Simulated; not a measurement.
Clean, relaxed (100) surface of GaN, space group P6_3mc (No. 186) (top face towards +c; atoms held fixed, by place in the list: 1, 2, 3, 4, 5, 6):

```
CELL_PARAMETERS angstrom
3.18258 0.00000 0.00000
0.00000 5.18543 0.00000
0.00000 0.00000 23.43112
ATOMIC_POSITIONS crystal
Ga 0.00000 0.00081 0.36277
N 0.00000 0.62419 0.36277
Ga 0.50000 0.50081 0.40198
N 0.50000 0.12419 0.40198
Ga 0.50000 0.00081 0.48040
N 0.50000 0.62419 0.48040
Ga 0.00000 0.49848 0.51719
N 0.00000 0.12318 0.51830
Ga 0.00000 0.00415 0.60119
N 0.00000 0.62915 0.59857
Ga 0.50000 0.46973 0.62469
N 0.50000 0.12354 0.63527
```

Level of theory: DFT PBEsol, scalar-relativistic, plane waves, PAW. Settings: cutoff 420 eV, Γ-centred mesh 8×5×1 on the computed 12-atom cell, Gaussian smearing of 0.05 eV; no spin polarisation. A dipole correction removes the field between periodic images along c.

CO is adsorbed on the top face, one adsorbate per 16.5 Å², and relaxed from 2 starting sites (fractions of a and b). E_ads counts from the clean slab and the free adsorbate (spin-polarised where it has unpaired electrons); negative means bound. Heights count from the highest slab atom after relaxation. Δp counts per cell along +c. Bonded neighbours lie within 1.25 times the sum of covalent radii (1.35 for H) and, on that scale, within 12 % of the closest. With the adsorbate the cell is lengthened along c to keep the vacuum.

```
                          start ends at E_ads (eV) height (Å) shortest contact  Δp (e·Å) whole?
        top (N) at (0.50, 0.12) (0.50, 0.23), 2 bonded neighbours (Ga and N), largest slab move 0.7 Å       -0.83        1.00        C–N 1.43 Å    -0.231     yes
hollow (Ga-N-N) at (0.33, 0.74) (0.51, 0.93), 1 bonded neighbour (N), largest slab move 0.6 Å       -0.86        1.02        C–N 1.47 Å    -0.209     yes
```

Among the sites tried, the lowest end comes from the hollow (Ga-N-N) at (0.33, 0.74) start; other sites may lie lower.

Each end is the local minimum or symmetric point that its start leads to. The slab is only 6.4 Å thick, so the energies aren't converged with thickness.

Wall times, where recorded: PBEsol cell relaxation (4 atoms), 16 s on 4 threads; PBEsol relaxation (4 runs, 2 to 14 atoms), 42 s to 4.2 min each on 1 to 2 threads. They ran on various AMD EPYC, Arm Neoverse and Intel Xeon processors (where recorded). Launch command of the longest: `dft run input.yaml --threads 2 --pin off --max-ram 5120MiB --backend cpu --events-out ev --progress --plain --runs-dir out`. The times give a sense of scale, and aren't a controlled comparison. Some hosts were shared with other jobs. The program was a development build.
